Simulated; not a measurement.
GaN: from supercell energies to defect levels (Zn on the Ga site)

Theory: DFT PBE, scalar-relativistic, plane waves, PAW. Settings: 420 eV cutoff, 2×2×2 k-mesh, shifted by half a step, Gaussian smearing of 0.01 eV, collinear spin in charge 0 alone.

Host crystal, relaxed:

```yaml
crystal:
  lattice:
    - [3.21837, 0.00000, 0.00000]
    - [-1.60919, 2.78719, 0.00000]
    - [0.00000, 0.00000, 5.24317]
  atoms:
    - { symbol: Ga, position: [0.66667, 0.33333, 0.49913] }
    - { symbol: Ga, position: [0.33333, 0.66667, 0.99913] }
    - { symbol: N, position: [0.66667, 0.33333, 0.87587] }
    - { symbol: N, position: [0.33333, 0.66667, 0.37587] }
```

The Zn on the Ga site was set at (0.667, 0.333, 0.499) of the host cell, in a supercell of 48 sites (564 Å³), relaxed at fixed cell in each charge q. The host's Kohn–Sham gap is 1.71 eV and its static dielectric constant 10.9 (mean). For each charge: the supercell's free energy over the neutral one with q electrons exchanged at the valence band top, F(q) − F(0) + qE_v; the image-charge term; and the term that aligns the potential far from the defect with the host's.

```
 q F(q) − F(0) + qE_v (eV) image charge (eV) alignment (eV)
+1                    0.206              0.227          -0.248
 0                    0.000              0.000           0.000
-1                   -0.089              0.227           0.033
```

Add the terms and find the levels between neighbouring charges, ε(q/q′) = [A(q′) − A(q)]/(q − q′), with and without the two corrections.

A(q): 0.186 eV for +1, 0.000 eV for 0, 0.171 eV for -1.
```csv
level,corrected (eV over E_v),uncorrected (eV)
(+1/0),-0.19,-0.21
(0/-1),0.17,-0.09
```

As a check, a point charge in a simple cubic cell of this volume has q²αe²/(2εL) = 0.227 q² eV (e² = 14.40 eV Å, α = 2.837, L = 8.26 Å); the shape of the real cell and the anisotropy of ε can change it somewhat. The term grows as q², so it pushes donor levels down and acceptor levels up.

Which of these charges is lowest with the Fermi level at the valence band top, at mid-gap and at the conduction band bottom?

The line A(q) + qE_F that lies lowest gives the charge: 0 at E_F = 0.00 eV, -1 at E_F = 0.86 eV, -1 at E_F = 1.71 eV. (+1/0) falls outside this Kohn–Sham gap, so the change of charge isn't reached within it; the real gap is usually wider and may hold a localised level, while a level that comes from a carrier in the host's bands only marks the band edge and moves with it. In charge +1, 0 the cell has partly filled levels, from a carrier spread over the host's bands, a defect level that the small cell broadens into a band, or a degenerate defect level that the symmetric start can't split, so the levels beside it are doubtful. In charge +1 the extra carrier may sit in the host's bands, sampled away from their edge; a term of -0.19 eV would put the level beside it at that edge (it also undoes corrections that don't apply to a spread carrier) and isn't included above. Charges beyond those computed could lie lower near the band edges.

The neutral defect forms at 2.41 eV with atoms taken from and returned to the elements. What are the formation energies at those three Fermi levels, and what share of sites would hold the defect at 1200 K with E_F at mid-gap, if the host still stood at that temperature?

E_f = E_f(0) + A(q) + qE_F = 2.41, 1.73, 0.88 eV. In the dilute limit the share is exp(−E_f/k_BT) = exp(−1.731/0.1034) = 5.4×10⁻⁸, leaving out degeneracy and vibrational entropy. Both elements stand at their elemental potentials, a limit that the host or competing compounds often put out of reach. The small cell and the narrow Kohn–Sham gap leave errors of tenths of an eV or more, which change the share by orders of magnitude.

Run times: 7 of the runs behind this (inputs of 2 to 48 atoms) took 4 s to 4.2 min of wall time each (median 28 s), on 1 to 4 threads of Arm Neoverse V1 (where recorded). For example: PBE single point, 13 s on 4 threads; PBE relaxation (3 runs), 1.7 to 4.2 min each on 4 threads. Launch command of the longest: `dft run input.yaml --threads 4 --pin off --max-ram 6144MiB --backend cpu --events-out ev --progress --plain --runs-dir out`. This isn't a like-for-like benchmark. Some machines were shared with other jobs. The program was a development build.
